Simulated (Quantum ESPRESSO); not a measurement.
# AgBr (Fm-3m) in Quantum ESPRESSO: notebook

The runs below take AgBr through phonons, single point, with PBEsol, PBE, PBE0-EpsX.

Everything below comes from runs of Quantum ESPRESSO 7.5. Logs are shortened: lines on timing, memory, paths and dates and some standing lists are left out, and cuts for length are marked.

**Measured values to compare with.**

A printed reference work, monograph reports, for a bulk crystal of AgBr: high-frequency dielectric constant 4.62.

The runs below are set against these values where they give the same quantity.

## Step 1: The crystal as given

Symmetry: Fm-3m, No. 225, cubic system. Conventional cell: a = 5.740 Å, b = 5.740 Å, c = 5.740 Å, α = 90.00°, β = 90.00°, γ = 90.00°. Ag (site symmetry m-3m) has 6 Br at 2.87 Å as nearest neighbours. Br (site symmetry m-3m) has 6 Ag at 2.87 Å as nearest neighbours.

## Step 2: Phonons, PBEsol

pw.in

```
&CONTROL
  calculation = 'scf'
  prefix = 'pwscf'
  outdir = './tmp'
  pseudo_dir = './pseudo'
  tprnfor = .true.
  tstress = .true.
  disk_io = 'low'
/
&SYSTEM
  ibrav = 0
  nat = 2
  ntyp = 2
  ecutwfc = 45
  ecutrho = 360
  nbnd = 20
  occupations = 'smearing'
  smearing = 'fd'
  degauss = 0.00367493
/
&ELECTRONS
  conv_thr = 4d-10
  electron_maxstep = 120
  mixing_beta = 0.5
/
ATOMIC_SPECIES
Ag   107.8682 ag_pbesol_v1.4.uspp.F.UPF
Br    79.9040 br_pbesol_v1.4.uspp.F.UPF
CELL_PARAMETERS angstrom
   0.0000000000    2.8701500000    2.8701500000
   2.8701500000    0.0000000000    2.8701500000
   2.8701500000    2.8701500000    0.0000000000
ATOMIC_POSITIONS crystal
Ag     0.0000000000    0.0000000000    0.0000000000
Br     0.5000000000    0.5000000000    0.5000000000
K_POINTS automatic
8 8 8 1 1 1
```

relax.in

```
&CONTROL
  calculation = 'vc-relax'
  prefix = 'pwscf'
  outdir = './tmp'
  pseudo_dir = './pseudo'
  tprnfor = .true.
  tstress = .true.
  disk_io = 'low'
  nstep = 40
  forc_conv_thr = 0.0001
  etot_conv_thr = 1d-06
/
&SYSTEM
  ibrav = 0
  nat = 2
  ntyp = 2
  ecutwfc = 45
  ecutrho = 360
  nbnd = 20
  occupations = 'smearing'
  smearing = 'fd'
  degauss = 0.00367493
/
&ELECTRONS
  conv_thr = 4d-10
  electron_maxstep = 120
  mixing_beta = 0.5
/
&IONS
  ion_dynamics = 'bfgs'
/
&CELL
  cell_dynamics = 'bfgs'
  press = 0
  press_conv_thr = 0.2
/
ATOMIC_SPECIES
Ag   107.8682 ag_pbesol_v1.4.uspp.F.UPF
Br    79.9040 br_pbesol_v1.4.uspp.F.UPF
CELL_PARAMETERS angstrom
   0.0000000000    2.8701500000    2.8701500000
   2.8701500000    0.0000000000    2.8701500000
   2.8701500000    2.8701500000    0.0000000000
ATOMIC_POSITIONS crystal
Ag     0.0000000000    0.0000000000    0.0000000000
Br     0.5000000000    0.5000000000    0.5000000000
K_POINTS automatic
8 8 8 1 1 1
```

scf2.in

```
&CONTROL
  calculation = 'scf'
  prefix = 'pwscf'
  outdir = './tmp'
  pseudo_dir = './pseudo'
  tprnfor = .true.
  tstress = .true.
  disk_io = 'low'
/
&SYSTEM
  ibrav = 0
  nat = 2
  ntyp = 2
  ecutwfc = 45
  ecutrho = 360
  nbnd = 20
  occupations = 'fixed'
/
&ELECTRONS
  conv_thr = 1d-13
  electron_maxstep = 120
  mixing_beta = 0.5
  startingpot = 'file'
  startingwfc = 'file'
/
ATOMIC_SPECIES
Ag   107.8682 ag_pbesol_v1.4.uspp.F.UPF
Br    79.9040 br_pbesol_v1.4.uspp.F.UPF
CELL_PARAMETERS angstrom
   0.0000000000    2.8332817808    2.8332817808
   2.8332817808    0.0000000000    2.8332817808
   2.8332817808    2.8332817808    0.0000000000
ATOMIC_POSITIONS crystal
Ag     0.0000000000    0.0000000000    0.0000000000
Br     0.5000000000    0.5000000000    0.5000000000
K_POINTS automatic
8 8 8 1 1 1
```

ph.in

```
phonons of AgBr
&INPUTPH
  prefix = 'pwscf'
  outdir = './tmp'
  tr2_ph = 1d-16
  fildyn = 'dyn'
  niter_ph = 60
  alpha_mix(1) = 0.7
  epsil = .true.
/
0.0000000000 0.0000000000 0.0000000000
```

dynmat.in

```
&INPUT
  fildyn = 'dyn'
  asr = 'crystal'
  lperm = .true.
  filout = 'dynmat.disp'
  fileig = 'dynmat.eig'
/
```

dynmat_lo.in

```
&INPUT
  fildyn = 'dyn'
  asr = 'crystal'
  filout = 'dynmat_lo.disp'
  fileig = 'dynmat_lo.eig'
  q(1) = 0
  q(2) = 0
  q(3) = 1
/
```

Potentials or basis: GBRV 1.5 PBEsol.

Launch:

```
$ OMP_NUM_THREADS=1 pw.x -in pw.in > pw.out
$ OMP_NUM_THREADS=1 pw.x -in relax.in > relax.out
$ OMP_NUM_THREADS=1 pw.x -in scf2.in > scf2.out
$ OMP_NUM_THREADS=1 ph.x -in ph.in > ph.out
$ OMP_NUM_THREADS=1 dynmat.x -in dynmat.in > dynmat.out
$ OMP_NUM_THREADS=1 dynmat.x -in dynmat_lo.in > dynmat_lo.out
```

pw.out:

```text
This program is part of the open-source Quantum ESPRESSO suite
     for quantum simulation of materials; please cite
         "P. Giannozzi et al., J. Phys.:Condens. Matter 21 395502 (2009);
         "P. Giannozzi et al., J. Phys.:Condens. Matter 29 465901 (2017);
         "P. Giannozzi et al., J. Chem. Phys. 152 154105 (2020);
     in publications or presentations arising from this work. More details at

     Message from routine setup:
     using ibrav=0 with symmetry is DISCOURAGED, use correct ibrav instead

     G-vector sticks info
     --------------------
     sticks:   dense  smooth     PW     G-vecs:    dense   smooth      PW
     Sum        1459     745    235                36685    13107    2277

     Using Slab Decomposition

     bravais-lattice index     =            0
     lattice parameter (alat)  =       7.6704  a.u.
     unit-cell volume          =     319.1100 (a.u.)^3
     number of atoms/cell      =            2
     number of atomic types    =            2
     number of electrons       =        26.00
     number of Kohn-Sham states=           20
     kinetic-energy cutoff     =      45.0000  Ry
     charge density cutoff     =     360.0000  Ry
     scf convergence threshold =      4.0E-10
     mixing beta               =       0.5000
     number of iterations used =            8  plain     mixing
     Exchange-correlation= SLA  PW   PSX  PSC
                           (   1   4  10   8   0   0   0)

     celldm(1)=   7.670408  celldm(2)=   0.000000  celldm(3)=   0.000000
     celldm(4)=   0.000000  celldm(5)=   0.000000  celldm(6)=   0.000000

     crystal axes: (cart. coord. in units of alat)
               a(1) = (   0.000000   0.707107   0.707107 )
               a(2) = (   0.707107   0.000000   0.707107 )
               a(3) = (   0.707107   0.707107   0.000000 )

     reciprocal axes: (cart. coord. in units 2 pi/alat)
               b(1) = ( -0.707107  0.707107  0.707107 )
               b(2) = (  0.707107 -0.707107  0.707107 )
               b(3) = (  0.707107  0.707107 -0.707107 )

     PseudoPot. # 1 for Ag read from file:
     ag_pbesol_v1.4.uspp.F.UPF
     Pseudo is Ultrasoft + core correction, Zval = 19.0
     Generated by new atomic code, or converted to UPF format
     Using radial grid of  887 points,  6 beta functions with:
                l(1) =   0
                l(2) =   0
                l(3) =   1
                l(4) =   1
                l(5) =   2
                l(6) =   2
     Q(r) pseudized with  6 coefficients,  rinner =    1.300   1.300   1.300
                                                       1.300   1.300

     PseudoPot. # 2 for Br read from file:
     br_pbesol_v1.4.uspp.F.UPF
     Pseudo is Ultrasoft + core correction, Zval =  7.0
     Generated by new atomic code, or converted to UPF format
     Using radial grid of  879 points,  6 beta functions with:
                l(1) =   0
                l(2) =   0
                l(3) =   1
                l(4) =   1
                l(5) =   2
                l(6) =   2
     Q(r) pseudized with  8 coefficients,  rinner =    1.200   1.200   1.200
                                                       1.200   1.200

     atomic species   valence    mass     pseudopotential
     Ag               19.00   107.86820     Ag( 1.00)
     Br                7.00    79.90400     Br( 1.00)

     48 Sym. Ops., with inversion, found

   Cartesian axes

     site n.     atom                  positions (alat units)
         1        Ag     tau(   1) = (   0.0000000   0.0000000   0.0000000  )
         2        Br     tau(   2) = (   0.7071068   0.7071068   0.7071068  )

     number of k points=    60  Fermi-Dirac smearing, width (Ry)=  0.0037
                       cart. coord. in units 2pi/alat
        k(    1) = (   0.0441942   0.0441942   0.0441942), wk =   0.0078125
        k(    2) = (   0.1325825   0.1325825  -0.0441942), wk =   0.0234375
        k(    3) = (   0.2209709   0.2209709  -0.1325825), wk =   0.0234375
        k(    4) = (   0.3093592   0.3093592  -0.2209709), wk =   0.0234375
        k(    5) = (  -0.3093592  -0.3093592   0.3977476), wk =   0.0234375
        k(    6) = (  -0.2209709  -0.2209709   0.3093592), wk =   0.0234375
[... 52 lines left out ...]
        k(   59) = (   0.3093592   0.3093592   0.3093592), wk =   0.0078125
        k(   60) = (  -0.3093592  -0.3093592   0.9280777), wk =   0.0234375

     Dense  grid:    36685 G-vectors     FFT dimensions: (  48,  48,  48)

     Smooth grid:    13107 G-vectors     FFT dimensions: (  36,  36,  36)

     Initial potential from superposition of free atoms

     starting charge      25.4999, renormalised to      26.0000
     Starting wfcs are   17 randomized atomic wfcs +    3 random wfcs

     Self-consistent Calculation

     iteration #  1     ecut=    45.00 Ry     beta= 0.50
     Davidson diagonalization with overlap
     ethr =  1.00E-02,  avg # of iterations =  5.2

     total energy              =    -335.72950410 Ry
     estimated scf accuracy    <       0.83657401 Ry

     iteration #  2     ecut=    45.00 Ry     beta= 0.50
     Davidson diagonalization with overlap
     ethr =  3.22E-03,  avg # of iterations =  2.0

     total energy              =    -336.05481097 Ry
     estimated scf accuracy    <       0.31194780 Ry

     iteration #  3     ecut=    45.00 Ry     beta= 0.50
     Davidson diagonalization with overlap
     ethr =  1.20E-03,  avg # of iterations =  2.1

     total energy              =    -336.09865990 Ry
     estimated scf accuracy    <       0.00798571 Ry

     iteration #  4     ecut=    45.00 Ry     beta= 0.50
     Davidson diagonalization with overlap
     ethr =  3.07E-05,  avg # of iterations =  7.5

     total energy              =    -336.10201230 Ry
     estimated scf accuracy    <       0.00016895 Ry

     iteration #  5     ecut=    45.00 Ry     beta= 0.50
     Davidson diagonalization with overlap
     ethr =  6.50E-07,  avg # of iterations =  5.2
[... 15 lines left out ...]
     total energy              =    -336.10210732 Ry
     estimated scf accuracy    <       0.00000003 Ry

     iteration #  8     ecut=    45.00 Ry     beta= 0.50
     Davidson diagonalization with overlap
     ethr =  1.20E-10,  avg # of iterations =  7.7

     total energy              =    -336.10210748 Ry
     estimated scf accuracy    <       0.00000008 Ry

     iteration #  9     ecut=    45.00 Ry     beta= 0.50
     Davidson diagonalization with overlap
     ethr =  1.20E-10,  avg # of iterations =  2.0

     total energy              =    -336.10210750 Ry
     estimated scf accuracy    <          7.5E-10 Ry

     iteration # 10     ecut=    45.00 Ry     beta= 0.50
     Davidson diagonalization with overlap
     ethr =  2.87E-12,  avg # of iterations =  4.6

     End of self-consistent calculation

          k = 0.0442 0.0442 0.0442 (  1642 PWs)   bands (ev):

   -81.9998 -45.5392 -45.5391 -45.5391  -7.0192   5.1284   5.1284   5.1944
     5.2768   5.2768   5.9774   6.2895   6.2895   8.8513  17.3705  17.8562
    17.8562  19.3223  19.3238  19.3238

          k = 0.1326 0.1326-0.0442 (  1617 PWs)   bands (ev):

   -81.9998 -45.5393 -45.5391 -45.5390  -6.9398   4.5570   4.6395   4.9631
     5.3136   5.3483   5.8314   6.4159   6.9604   9.8579  16.2509  16.8562
    17.3810  18.2691  19.4967  19.7267

          k = 0.2210 0.2210-0.1326 (  1628 PWs)   bands (ev):

   -81.9998 -45.5402 -45.5393 -45.5391  -6.7790   3.6641   4.1950   4.3957
     5.4186   5.4607   5.7889   7.0731   7.6316  11.1561  14.8524  15.8789
    15.9275  19.0460  19.4492  20.1922

          k = 0.3094 0.3094-0.2210 (  1634 PWs)   bands (ev):

   -81.9998 -45.5408 -45.5394 -45.5393  -6.6250   2.9758   3.9343   4.0106
     5.5319   5.5566   5.8787   7.6454   8.0289  11.7800  14.1463  14.9851
    15.3813  19.7385  20.2451  21.2503

          k =-0.3094-0.3094 0.3977 (  1630 PWs)   bands (ev):

   -81.9998 -45.5409 -45.5394 -45.5393  -6.5770   2.7862   3.8807   3.9002
     5.5687   5.5840   5.9138   7.9475   7.9937  11.8232  13.9338  14.8705
    15.2974  20.0688  21.3300  21.3308
[... 111 lines left out ...]
   -81.9998 -45.5405 -45.5402 -45.5397  -6.5277   3.7500   3.9407   4.2489
     5.4402   5.6380   5.8336   6.0949   6.8110  11.0805  14.7584  16.0765
    16.8059  19.0643  21.1680  23.4295

          k = 0.1326-0.3977 0.4861 (  1627 PWs)   bands (ev):

   -81.9998 -45.5406 -45.5399 -45.5394  -6.5465   3.1955   3.9713   3.9974
     5.5291   5.5857   5.8744   6.7181   7.5426  12.2826  13.4310  15.8176
    15.8519  19.9434  20.5501  22.2198

          k = 0.2210-0.3094 0.3977 (  1628 PWs)   bands (ev):

   -81.9998 -45.5408 -45.5394 -45.5393  -6.5866   2.9175   3.8999   3.9759
     5.5380   5.5820   5.8955   7.5485   7.9392  12.1284  13.5070  15.1292
    15.6014  19.8772  20.8820  21.6898

          k =-0.6629 0.0442 0.0442 (  1630 PWs)   bands (ev):

   -81.9998 -45.5408 -45.5398 -45.5398  -6.5501   3.7191   4.8328   4.9735
     5.2299   5.6302   5.7149   5.7592   5.8758   9.7027  15.0096  16.8487
    18.7731  18.8890  22.8382  23.1064

          k =-0.5745 0.1326-0.0442 (  1633 PWs)   bands (ev):

   -81.9998 -45.5406 -45.5399 -45.5397  -6.5677   3.5761   4.4569   4.6321
     5.3443   5.6181   5.8195   6.0295   6.4286  10.3974  15.0688  15.9425
    17.7773  18.8569  22.5434  23.1743

          k =-0.4861 0.2210-0.1326 (  1630 PWs)   bands (ev):

   -81.9998 -45.5406 -45.5397 -45.5395  -6.5830   3.2901   4.0208   4.2386
     5.4214   5.6079   5.8640   6.7718   7.2371  11.7185  13.8779  15.6997
    16.3876  19.1144  21.9368  22.3814

          k =-0.4861 0.0442 0.0442 (  1635 PWs)   bands (ev):

   -81.9998 -45.5405 -45.5397 -45.5397  -6.6371   3.4448   4.8280   4.8926
     5.1650   5.4838   5.9414   6.0986   6.3939  10.5829  15.2328  15.4689
    17.8864  18.1488  22.3830  23.5441

          k =-0.3977 0.1326-0.0442 (  1634 PWs)   bands (ev):

   -81.9998 -45.5402 -45.5396 -45.5394  -6.6949   3.4327   4.4542   4.6712
     5.3040   5.5158   5.9461   6.3250   7.0739  11.4804  14.3221  15.4479
    17.0473  18.1300  21.7850  22.3769

          k =-0.3094 0.0442 0.0442 (  1629 PWs)   bands (ev):

   -81.9998 -45.5398 -45.5394 -45.5393  -6.8127   3.6991   4.8900   4.9050
     5.2098   5.3890   6.0375   6.3304   6.6804  11.1790  14.7615  15.8832
    17.2668  17.5553  21.2887  21.8662

          k = 0.1326 0.1326 0.1326 (  1615 PWs)   bands (ev):

   -81.9998 -45.5395 -45.5390 -45.5390  -6.9031   4.3992   4.5892   4.5892
     5.3593   5.3593   5.7221   6.9616   6.9616  10.1630  15.7525  16.8977
    16.8977  19.0325  19.0325  19.1355

          k = 0.2210 0.2210 0.0442 (  1620 PWs)   bands (ev):

   -81.9998 -45.5399 -45.5394 -45.5390  -6.8077   3.8043   4.2299   4.6911
     5.3783   5.4553   5.8917   6.4511   7.6323  11.1144  15.0977  15.7219
    16.1647  18.4775  20.3657  20.5403

          k = 0.3094 0.3094-0.0442 (  1625 PWs)   bands (ev):

   -81.9998 -45.5404 -45.5396 -45.5392  -6.6687   3.3120   3.9930   4.4119
     5.4584   5.5430   5.9619   6.3972   7.9964  12.3232  13.7719  15.3536
    15.5045  18.9644  21.4201  21.8680

          k =-0.3094-0.3094 0.5745 (  1618 PWs)   bands (ev):
[... 127 lines left out ...]
   -81.9998 -45.5404 -45.5402 -45.5396  -6.5258   3.5837   4.0149   4.0894
     5.5284   5.6160   5.8650   6.1106   6.9623  11.8120  14.3342  15.7613
    16.2103  19.8061  20.6470  23.2852

          k =-0.8397 0.2210 0.2210 (  1627 PWs)   bands (ev):

   -81.9998 -45.5406 -45.5399 -45.5395  -6.5427   3.3287   3.9389   4.0950
     5.4746   5.6110   5.8568   6.6371   7.3005  11.6890  13.9698  15.9537
    16.2381  19.3046  21.0771  22.6257

          k = 0.3094 0.3094 0.3094 (  1622 PWs)   bands (ev):

   -81.9998 -45.5408 -45.5393 -45.5393  -6.5971   2.8163   3.9079   3.9079
     5.5683   5.5683   5.9044   8.0270   8.0270  11.6323  14.5668  14.8326
    14.8326  19.8793  21.0235  21.0235

          k =-0.3094-0.3094 0.9281 (  1628 PWs)   bands (ev):

   -81.9998 -45.5408 -45.5395 -45.5393  -6.5680   2.8954   3.9120   3.9213
     5.5620   5.5771   5.9003   7.4743   7.9361  12.2718  13.3304  15.0897
    15.7137  20.3166  20.8592  21.4073

     the Fermi energy is     8.5047 ev

!    total energy              =    -336.10210750 Ry
     estimated scf accuracy    <          1.3E-11 Ry
     smearing contrib. (-TS)   =      -0.00000054 Ry
     internal energy E=F+TS    =    -336.10210696 Ry

     The total energy is F=E-TS. E is the sum of the following terms:
     one-electron contribution =    -192.74292833 Ry
     hartree contribution      =     105.05370660 Ry
     xc contribution           =     -48.39966358 Ry
     ewald contribution        =    -200.01322165 Ry

     convergence has been achieved in  10 iterations

     Forces acting on atoms (cartesian axes, Ry/au):

     atom    1 type  1   force =    -0.00000000    0.00000000   -0.00000000
     atom    2 type  2   force =     0.00000000   -0.00000000    0.00000000

     Total force =     0.000000     Total SCF correction =     0.000000

     Computing stress (Cartesian axis) and pressure

          total   stress  (Ry/bohr**3)                   (kbar)     P=      -19.96
  -0.00013571   0.00000000  -0.00000000          -19.96        0.00       -0.00
   0.00000000  -0.00013571   0.00000000            0.00      -19.96        0.00
  -0.00000000   0.00000000  -0.00013571           -0.00        0.00      -19.96

=------------------------------------------------------------------------------=
   JOB DONE.
=------------------------------------------------------------------------------=
```

It took 21 min on 1 thread of Arm Neoverse V2, shared host; peak memory 0.19 GiB.

What came out:

- Free energy: -4572.9096 eV
- Relaxed volume: 22.74 Å³/atom
- Relaxed cell: a = 4.007 Å, b = 4.007 Å, c = 4.007 Å, α = 60.00°, β = 60.00°, γ = 60.00°
- Space group after relaxing (to 0.05 Å): Fm-3m (No. 225)
- Pressure after relaxing: -0.1 GPa
- Electronic dielectric tensor (diagonal): 6.53
- Born charges (mean of the diagonal): Ag +1.51; Br -1.51 e
- Highest phonon frequency at Γ, LO-TO splitting left out: 90 cm⁻¹
- Static dielectric tensor (diagonal): 13.21

Step by step:
```tsv
step	energy change (eV)	largest force (eV/Å)	pressure (GPa)	volume (Å³)
1	0.0000	0.0000	-2.00	47.29
2	-0.0053	0.0000	-1.51	46.81
3	-0.0103	0.0000	-0.73	46.09
4	-0.0117	0.0000	0.04	45.45
5	-0.0117	0.0000	0.00	45.49
```

Final structure:
```xyz
2
Lattice="0.0000 2.8333 2.8333 2.8333 0.0000 2.8333 2.8333 2.8333 0.0000" Properties=species:S:1:pos:R:3 pbc="T T T"
Ag    0.0000    0.0000    0.0000
Br    2.8333    2.8333    2.8333
```

Phonon frequencies in cm⁻¹ (negative: imaginary):
```csv
q point,frequencies
"(0.000, 0.000, 0.000)",-6 -6 -6 90 90 90
```

Electronic dielectric tensor:
```
6.53 0.00 0.00
0.00 6.53 0.00
0.00 0.00 6.53
```

Born effective charge tensors (e):
atom 1, Ag
```
1.51 0.00 0.00
0.00 1.51 0.00
0.00 0.00 1.51
```
atom 2, Br
```
-1.51  0.00  0.00
 0.00 -1.51  0.00
 0.00  0.00 -1.51
```

Optical modes at Γ, degenerate ones joined, polar ones without the macroscopic field:
```tsv
cm⁻¹	components	symmetry	active in	IR intensity, summed ((D/Å)²/amu)
90	3	T1u	IR	3.43
```

Zone-centre frequencies without and with the macroscopic field along z (cm⁻¹):
|  | optical modes in rising order |
| --- | --- |
| without | 90 90 90 |
| with the field | 90 90 127 |

Static dielectric tensor, electrons and zone-centre modes:
```
13.21  0.00  0.00
 0.00 13.21  0.00
 0.00  0.00 13.21
```

(Continued in part 2 of 2.)
